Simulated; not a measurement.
**HfSeS: an axial (c/a) deformation path**

The task here is to estimate one member of a computed series from the others.

Program: an electronic-structure code. Level of theory: DFT r2SCAN, scalar-relativistic, plane waves, PAW. These are calculated values, not measurements.

1 further run of the same task is left out (it didn't finish).

### The system as given

Symmetry: P3m1, No. 156, trigonal system. The conventional cell has a = 3.702 Å, b = 3.702 Å, c = 6.283 Å, α = 90.00°, β = 90.00°, γ = 120.00°. Around Hf (site symmetry 3m) lie 3 S at 2.54 Å and 3 Se at 2.67 Å. Around Se (site symmetry 3m) lie 3 Hf at 2.67 Å. Around S (site symmetry 3m) lie 3 Hf at 2.54 Å.

As a file:

```cif
data_structure
_symmetry_space_group_name_H-M 'P 1'
_symmetry_Int_Tables_number 1
_cell_length_a 3.7020
_cell_length_b 3.7020
_cell_length_c 6.2832
_cell_angle_alpha 90.000
_cell_angle_beta 90.000
_cell_angle_gamma 120.000
_cell_volume 74.57
loop_
_atom_site_label
_atom_site_type_symbol
_atom_site_fract_x
_atom_site_fract_y
_atom_site_fract_z
_atom_site_occupancy
Hf1 Hf 0.66667 0.33333 0.98812 1
Se1 Se 0.00000 0.00000 0.24248 1
S1 S 0.33333 0.66667 0.76939 1
```

Source of the structure: the Materials Project (structure only).

Set-up of the first run:

input.yaml

```yaml
crystal:
  lattice:
    - [3.7020407655, 0.0, 0.0]
    - [-1.8510203827, 3.2060613488, 0.0]
    - [0.0, 0.0, 6.2831612907]
  atoms:
    - { symbol: Hf, position: [0.66666667, 0.33333333, 0.98812109] }
    - { symbol: Se, position: [0.0, 0.0, 0.24248426] }
    - { symbol: S, position: [0.33333333, 0.66666667, 0.76939465] }
basis:
  ecutwfc: 500
kpoints:
  mp_grid: { grid: [6, 6, 4] }
hamiltonian:
  xc: r2scan
scf:
  occupations: { method: gaussian, width: 0.1 }
output:
  forces: true
  stress: true
  eigenvalues: true
```

The run is started by

```
$ dft run input.yaml --threads 1 --pin off --max-ram 1228MiB --backend cpu --events-out ev --progress --plain --runs-dir out
```

Steps of the session up to this table: A first look at the start; The undisturbed cell; At ρ = 0.850; ρ = 1.200; Point ρ = 0.920; Point ρ = 1.100.

One table of the session follows, with a row left open; its other results are not shown here.

Collected from the runs (energy zero: the undisturbed cell):

```
    ρ  ΔE (meV/atom)  pressure (GPa)  gap on the mesh (eV)
0.850           84.8            -1.2                  1.24
0.920           23.8            -0.2                  1.36
1.000            0.0             0.7                  1.13
1.100              ?               ?                     ?
1.200          145.0             1.5                  0.00
```

Estimate the missing values for ρ = 1.100.

Worked estimate for «ΔE (meV/atom)». A straight line through the neighbours (1.000, 0.0) and (1.200, 145.0) gives 0.0 + (145.0 − 0.0) × (1.100 − 1.000) / (1.200 − 1.000) = 72.5; a parabola fitted to 3 rows on both sides gives 36.0.

The run gave: ΔE (meV/atom): 37.1; pressure (GPa): 1.4; gap on the mesh (eV): 0.51. In «ΔE (meV/atom)» the line misses by +35.4 and the parabola by -1.1.

Where the gap reads zero, the mesh chosen for the insulator is on the coarse side.

Caveats from the session: Layers here are held mostly by dispersion, which this level lacks, so their spacing and the stiffness across them are unreliable there.

Cost: 6 of the runs behind this (r2SCAN single point; inputs of 3 atoms) took 10 to 27 s of wall time each (median 23 s), on one thread (processor not recorded). The program was a development build.
